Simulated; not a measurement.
Runs of the program on MnPd. Symmetry: P4/mmm, No. 123, tetragonal system. Conventional cell: a = 2.877 Å, b = 2.877 Å, c = 3.585 Å, α = 90.00°, β = 90.00°, γ = 90.00°. Pd (site symmetry 4/mmm) has 8 Mn at 2.71 Å and 4 Pd at 2.88 Å as nearest neighbours. Around Mn (site symmetry 4/mmm) lie 8 Pd at 2.71 Å and 4 Mn at 2.88 Å.

```csv
task,level,cell,points for each segment of the path,gap on the mesh (eV),pressure (GPa),moment (μB),relaxed volume (Å³/atom)
relaxation of cell and atoms,B3LYP,relaxed,-,none,0.0,(c),16.22
band structure,HSE06,as given,4,none,(a),(b),-
relaxation of cell and atoms,HSE06,relaxed,-,none,0.0,4.77,15.57
single point,B3LYP,as given,-,none,10.8,4.58,-
```

Alike in all rows: potentials or basis built-in PAW; spin collinear, ferromagnetic start; k mesh 5 × 5 × 4; cutoff (eV) 420; smearing fermi-dirac 0.05 eV; the mesh is coarse, so values aren't converged.

Task: Estimate the missing entries.

Result: (a) 6.6; (b) 4.78; (c) 4.74.

Caveats: all runs use coarse meshes; the magnetic or orbital state may not be the lowest; the PAW data sets come from PBE, with cores solved anew for the run's functional, which leaves a small shift of forces and pressure; the plane-wave basis is chosen anew once the cell has moved, so the energies of steps on either side of that aren't comparable (some runs); the thresholds are loose for stress (some runs).

A k mesh can miss the band edges, and the runs leave out spin-orbit coupling on Pd.

A gap of «none» marks a metal or a gap under the smearing width.

Wall-clock times with 2 atoms in the input: B3LYP single point, 23 s on 2 threads; HSE06 band structure, 3.1 min on 2 threads; B3LYP cell relaxation, 3.7 min on one NVIDIA H100 GPU, with 2 threads; HSE06 cell relaxation, 6.3 min on one NVIDIA H100 GPU, with 2 threads. They ran on 2 threads of various AMD EPYC and Intel Xeon processors, plus one NVIDIA H100 GPU for 2 of the runs. This isn't a like-for-like benchmark. The hosts were shared with other jobs. The program was a development build.
